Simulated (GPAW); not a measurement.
Crystal: MgB2.

```
CELL_PARAMETERS angstrom
3.08500 0.00000 0.00000
-1.54250 2.67169 0.00000
0.00000 0.00000 3.52300
ATOMIC_POSITIONS crystal
Mg 0.00000 0.00000 0.00000
B 0.66667 0.33333 0.50000
B 0.33333 0.66667 0.50000
```

- Program: GPAW 26.7.0
- Task: relaxation of cell and atoms
- Functional: PBEsol
- Dispersion: D4
- Potentials or basis: PAW data sets generated in the run's folder for this functional
- Cutoff: 800 eV
- Basis: pw
- k mesh: 10 × 10 × 8
- Occupations: fermi-dirac, width 0.05 eV
- Spin: no spin polarisation

At the start: pressure -5.3 GPa; volume 9.68 Å³/atom.

Task: Where does the relaxation end?

Result: Over 7 steps the energy falls by 5.9 meV/atom and the volume is 9.32 Å³/atom (-3.7 %); space group P6/mmm (No. 191, to 0.05 Å).

Step by step:
| step | energy change (eV) | largest force (eV/Å) | pressure (GPa) | volume (Å³) |
| --- | --- | --- | --- | --- |
| 1 | 0.0000 | 0.0000 | -5.29 | 29.04 |
| 2 | -0.0039 | 0.0000 | -4.65 | 28.90 |
| 3 | -0.0161 | 0.0000 | 0.21 | 27.98 |
| 4 | -0.0163 | 0.0000 | 0.08 | 28.00 |
| 5 | -0.0175 | 0.0000 | -0.38 | 28.03 |
| 6 | -0.0177 | 0.0000 | -0.20 | 27.99 |
| 7 | -0.0177 | 0.0000 | -0.02 | 27.95 |

Final structure:
```
Mg B
1.0
     3.05811    0.00000    0.00000
    -1.52905    2.64840    0.00000
     0.00000    0.00000    3.45110
Mg B
1 2
Direct
  0.00000 0.00000 0.00000
  0.66667 0.33333 0.50000
  0.33333 0.66667 0.50000
```

Caveat: the real-space grid changes only in steps as the cell moves; pairwise dispersion overbinds metals, which lowers pressure and volume.

Cost: the PBEsol+D4 cell relaxation behind this (3 atoms in its input) took 5 min of wall time on one thread of Arm Neoverse V1. The host was shared, so the time is rough.
